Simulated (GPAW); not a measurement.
AlAs:

```
CELL_PARAMETERS angstrom
0.00000 2.83040 2.83040
2.83040 0.00000 2.83040
2.83040 2.83040 0.00000
ATOMIC_POSITIONS crystal
As 0.25000 0.25000 0.25000
Al 0.00000 0.00000 0.00000
```

Program: GPAW 26.7.0. Alike in all runs: potentials or basis GPAW PAW data sets (gpaw-data 1.2.1), pw; cell as given; smearing fermi-dirac 0.05 eV.

Order these runs on this cell by their band gap on the k mesh, lowest first.
A. level TPSS; spin SOC, no magnetisation; k mesh 8 × 8 × 8; cutoff (eV) 600; eigensolver davidson; maxiter 150; band path GXWKGLUWLK,UX; band points 80; spin axis theta (degrees) 90; mesh quality not flagged
B. level PBE0-1/3; spin off; k mesh 4 × 4 × 4; cutoff (eV) 450; maxiter 60; mesh quality coarse
C. level TASK; spin SOC, no magnetisation; k mesh 8 × 8 × 8; cutoff (eV) 600; maxiter 150; band path GXWKGLUWLK,UX; band points 60; spin axis theta (degrees) 54.7; mesh quality not flagged

A (1.38 eV), C (2.33 eV), B (3.24 eV).

Caveats: some runs use coarse meshes; spin-orbit coupling was added after a scalar SCF, so levels and gaps hold it while energy, forces, pressure and moments don't (some runs); this program's spin-orbit splittings come out too wide for heavy elements (some runs); exact exchange converges slowly with the k mesh, and this mesh is small (some runs).

A k mesh can miss the band edges.

Wall time of the runs with 2 atoms in the input: TASK band structure, 50 s on one thread of AMD EPYC 9R14 (Zen 4); TPSS band structure, 1.9 min on one thread of Arm Neoverse V1; PBE0-1/3 single point, 11 min on one thread of Arm Neoverse V1. The times give a sense of scale, and aren't a controlled comparison. The hosts were shared with other jobs, which can slow a run.
